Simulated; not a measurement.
# NaCuO2: the cost of one run

Computed with an electronic-structure code (DFT PBE+U (U_eff = 3 eV on Cu d), plane waves, PAW, unless a step's input says otherwise).

## Step 1: The starting structure

Symmetry: C2/m, No. 12, monoclinic system. Conventional cell: a = 6.354 Å, b = 2.748 Å, c = 6.104 Å, α = 90.00°, β = 120.76°, γ = 90.00°. Na (site symmetry 2/m) has 6 O at 2.31 to 2.39 Å as nearest neighbours. Around Cu (site symmetry 2/m) lie 4 O at 1.85 Å. Around O (site symmetry m) lie 2 Cu at 1.85 Å and 3 Na at 2.31 to 2.39 Å.

Coordinates:

```
Na Cu O
1.0
     3.17703   -1.37400    0.00000
     0.05543    1.37400    5.24583
    -6.24319    0.00000   10.49165
Na Cu O
2 2 4
Direct
  0.50000 0.50000 0.00000
  0.50000 0.50000 0.50000
  0.00000 0.00000 0.00000
  0.00000 0.00000 0.50000
  0.65500 0.65500 0.78750
  0.34500 0.34500 0.21250
  0.65500 0.65500 0.28750
  0.34500 0.34500 0.71250
```

Magnetic order typed: antiferromagnetic, doubled cell 0 1/2 1/2.

An earlier series on this cell reached its lowest free state from «from atoms, default search», perhaps among other starts (it ended without moments).

## Step 2: Random orbitals: single harmonics, second filling

input.yaml

```yaml
crystal:
  lattice:
    - [3.1770266, -1.37399952, 0.0]
    - [0.05543283, 1.37399952, 5.24582532]
    - [-6.24318754, 0.0, 10.49165064]
  atoms:
    - { symbol: Na, position: [0.5, 0.5, 0.0] }
    - { symbol: Cu, position: [0.0, 0.0, 0.0], spin: 0.3 }
    - { symbol: O, position: [0.655, 0.655, 0.7875] }
    - { symbol: O, position: [0.345, 0.345, 0.2125] }
    - { symbol: Na, position: [0.5, 0.5, 0.5] }
    - { symbol: Cu, position: [0.0, 0.0, 0.5], spin: -0.3 }
    - { symbol: O, position: [0.655, 0.655, 0.2875] }
    - { symbol: O, position: [0.345, 0.345, 0.7125] }
basis:
  ecutwfc: 420
  ecutrho_ratio: 4
kpoints:
  mp_grid: { grid: [8, 8, 4] }
hamiltonian:
  xc: pbe
  hubbard:
    sites:
      - { site: 1, l: d, u_eff: 3.0, starting_ns: [{ spin: up, occupation_matrix: s1up }, { spin: down, occupation_matrix: s1down }] }
      - { site: 5, l: d, u_eff: 3.0, starting_ns: [{ spin: up, occupation_matrix: s5up }, { spin: down, occupation_matrix: s5down }] }
    occupation_matrices:
      s1up:
        matrix:
          - [0.97, 0.0, 0.0, 0.0, 0.0]
          - [0.0, 0.02, 0.0, 0.0, 0.0]
          - [0.0, 0.0, 0.97, 0.0, 0.0]
          - [0.0, 0.0, 0.0, 0.97, 0.0]
          - [0.0, 0.0, 0.0, 0.0, 0.97]
      s1down:
        matrix:
          - [0.97, 0.0, 0.0, 0.0, 0.0]
          - [0.0, 0.97, 0.0, 0.0, 0.0]
          - [0.0, 0.0, 0.97, 0.0, 0.0]
          - [0.0, 0.0, 0.0, 0.02, 0.0]
          - [0.0, 0.0, 0.0, 0.0, 0.97]
      s5up:
        matrix:
          - [0.97, 0.0, 0.0, 0.0, 0.0]
          - [0.0, 0.02, 0.0, 0.0, 0.0]
          - [0.0, 0.0, 0.97, 0.0, 0.0]
          - [0.0, 0.0, 0.0, 0.97, 0.0]
          - [0.0, 0.0, 0.0, 0.0, 0.97]
      s5down:
        matrix:
          - [0.97, 0.0, 0.0, 0.0, 0.0]
          - [0.0, 0.97, 0.0, 0.0, 0.0]
          - [0.0, 0.0, 0.02, 0.0, 0.0]
          - [0.0, 0.0, 0.0, 0.97, 0.0]
          - [0.0, 0.0, 0.0, 0.0, 0.97]
    ns_hold: { iters: 12 }
scf:
  occupations: { method: gaussian, width: 0.05 }
  lower_state_search: "off"
  max_iter: 150
output:
  forces: true
  stress: true
  eigenvalues: true
  populations: true
  hubbard: { sites: [{ site: 1, l: d }, { site: 5, l: d }] }
magnetization:
  spin_polarized: true
```

The typed matrices put 0.97 on the chosen orbitals and 0.02 on the others, and are held for 12 cycles.

Run with:

```console
dft run input.yaml --threads 4 --pin off --max-ram 6144MiB --backend cpu --events-out ev --progress --plain --runs-dir out
```

Q: Estimate wall time and peak memory on 4 threads of Intel Xeon Platinum 8488C (Sapphire Rapids), shared host.

About 34 s, with a peak of 1.4 GiB.
